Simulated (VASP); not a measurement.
# X-ray absorption at a core edge: compounds in the rock-salt structure

PBE, X-ray absorption, supercell core hole, VASP 6.6.1. Shell: 1s; Electrons taken from the shell: 0.5; Excited electron: removed; Approximation: final; Cell repeated: 3 × 3 × 3; k mesh: 2 × 2 × 2. Cutoff, mesh and other numerical settings are chosen for each system.

| System | Element with the hole | Onset on the program's own scale (eV) | Main peak above the onset (eV) |
|---|---|---|---|
| ZrC | C | 283.5 | 12.5 |
| HfC | C | 283.9 | 10.2 |
| HfN | N | 397.2 | 8.3 |
| MgO | Mg | 1270.4 | 8.2 |
| NaF | F | 670.2 | 3.6 |
| NaCl | Na | 1042.3 | 3.5 |
| CaSe | Ca | 3955.7 | 4.4 |

## Input for NaF

INCAR:
```
GGA = PE ; PREC = Normal
ENCUT = 500 ; EDIFF = 1E-5
LREAL = Auto ; LASPH = True
ALGO = Normal ; NELM = 120
LWAVE = False ; LCHARG = False
ISMEAR = 0 ; SIGMA = 0.1
ICORELEVEL = 2 ; CLNT = 1
CLN = 1 ; CLL = 0
CLZ = 0.5 ; CH_LSPEC = True
CH_SIGMA = 0.3 ; CH_NEDOS = 2000
CH_AMPLIFICATION = 540.0 ; NBANDS = 570
NELECT = 432.0
```

KPOINTS:
```
k-points
0
Gamma
  2 2 2
```

POSCAR:
```
NaF
1.0
    0.0000000000      6.9600000000      6.9600000000
    6.9600000000      0.0000000000      6.9600000000
    6.9600000000      6.9600000000      0.0000000000
F F Na
1 26 27
Direct
    0.1666666667      0.1666666667      0.1666666667
    0.1666666667      0.1666666667      0.5000000000
    0.1666666667      0.1666666667      0.8333333333
    0.1666666667      0.5000000000      0.1666666667
    0.1666666667      0.5000000000      0.5000000000
    0.1666666667      0.5000000000      0.8333333333
    0.1666666667      0.8333333333      0.1666666667
    0.1666666667      0.8333333333      0.5000000000
    0.1666666667      0.8333333333      0.8333333333
    0.5000000000      0.1666666667      0.1666666667
    0.5000000000      0.1666666667      0.5000000000
    0.5000000000      0.1666666667      0.8333333333
    0.5000000000      0.5000000000      0.1666666667
    0.5000000000      0.5000000000      0.5000000000
    0.5000000000      0.5000000000      0.8333333333
    0.5000000000      0.8333333333      0.1666666667
    0.5000000000      0.8333333333      0.5000000000
    0.5000000000      0.8333333333      0.8333333333
    0.8333333333      0.1666666667      0.1666666667
    0.8333333333      0.1666666667      0.5000000000
    0.8333333333      0.1666666667      0.8333333333
    0.8333333333      0.5000000000      0.1666666667
    0.8333333333      0.5000000000      0.5000000000
    0.8333333333      0.5000000000      0.8333333333
    0.8333333333      0.8333333333      0.1666666667
    0.8333333333      0.8333333333      0.5000000000
    0.8333333333      0.8333333333      0.8333333333
    0.0000000000      0.0000000000      0.0000000000
    0.0000000000      0.0000000000      0.3333333333
    0.0000000000      0.0000000000      0.6666666667
    0.0000000000      0.3333333333      0.0000000000
    0.0000000000      0.3333333333      0.3333333333
    0.0000000000      0.3333333333      0.6666666667
    0.0000000000      0.6666666667      0.0000000000
    0.0000000000      0.6666666667      0.3333333333
    0.0000000000      0.6666666667      0.6666666667
    0.3333333333      0.0000000000      0.0000000000
    0.3333333333      0.0000000000      0.3333333333
    0.3333333333      0.0000000000      0.6666666667
    0.3333333333      0.3333333333      0.0000000000
    0.3333333333      0.3333333333      0.3333333333
    0.3333333333      0.3333333333      0.6666666667
    0.3333333333      0.6666666667      0.0000000000
    0.3333333333      0.6666666667      0.3333333333
    0.3333333333      0.6666666667      0.6666666667
    0.6666666667      0.0000000000      0.0000000000
    0.6666666667      0.0000000000      0.3333333333
    0.6666666667      0.0000000000      0.6666666667
    0.6666666667      0.3333333333      0.0000000000
    0.6666666667      0.3333333333      0.3333333333
    0.6666666667      0.3333333333      0.6666666667
    0.6666666667      0.6666666667      0.0000000000
    0.6666666667      0.6666666667      0.3333333333
    0.6666666667      0.6666666667      0.6666666667
```

Commands:
```
cat potpaw_PBE.64/F_GW/POTCAR potpaw_PBE.64/F_GW/POTCAR potpaw_PBE.64/Na_sv_GW/POTCAR > POTCAR
mpirun -np 4 vasp_std > vasp.out
```

Time and hardware: 7 timed runs behind this (inputs of 54 atoms) took 2 to 16 min of wall time each (median 6.3 min), on 4 MPI ranks of various AMD EPYC and Intel Xeon processors. The hosts were shared with other jobs.
